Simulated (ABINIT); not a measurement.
## TaRu in ABINIT: convergence with pawecutdg

Input of the first run (pawecutdg 19 Ha); the others differ in this setting and in those tied to it:

Contents of run.abi:

```
# Pseudopotentials
pp_dirpath "./"
pseudos "Ta.GGA_PBE-JTH.xml, Ru.GGA_PBE-JTH.xml"

# Structure
acell 5.7693338585 5.7693338585 6.4042818364
rprim
     1.0000000000     0.0000000000     0.0000000000
     0.0000000000     1.0000000000     0.0000000000
     0.0000000000     0.0000000000     1.0000000000
ntypat 2
znucl 73 44
natom 2
typat 1 2
xred
     0.5000000000     0.5000000000     0.5000000000
     0.0000000000     0.0000000000     0.0000000000

# Plane-wave basis
ecut 19.0
pawecutdg 19.0
pawxcdev 0

# k points
kptopt 1
ngkpt 9 9 8
nshiftk 1
shiftk 0.0 0.0 0.0

# Exchange and correlation
ixc -116133

# Bands and occupations
nband 19
occopt 7
tsmear 0.05 eV

# SCF cycle
nstep 100
tolvrs 1.0e-9

# Output
iomode 3
prtwf 0
prtden 0
prteig 0
prtebands 0
```

Potentials or basis: JTH PAW PBE v2.0.

The run is started by

```sh
$ abinit run.abi > log 2>&1
```

Hardware: 1 thread of Arm Neoverse V1, with other jobs on the host.

```csv
pawecutdg,"energy less the tightest run, at zero smearing (meV/atom)",pressure (GPa),SCF cycles,CPU time (s),peak memory (GiB)
19 Ha,0.52,-4.75,15,52,0.12
22.8,0.44,-4.87,15,52,0.12
28.5,-0.03,-4.79,16,56,0.12
34.2,0.05,-4.84,16,55,0.12
41.8,0.14,-4.80,16,56,0.13
51.3,0.02,-4.81,16,56,0.14
62.7,0.00,-4.82,16,56,0.15
```

Against the tightest run, the energy stays within 1 meV/atom from 19 Ha on; the pressure stays within 0.1 GPa from 19 Ha on. The tightest run that finished is the yardstick and may itself not be fully converged.

Caveat, for the tightest run too: the PAW data sets were made with another functional, which shifts forces and pressure a little. The run has no spin-orbit coupling, so splittings on Ta are missing.
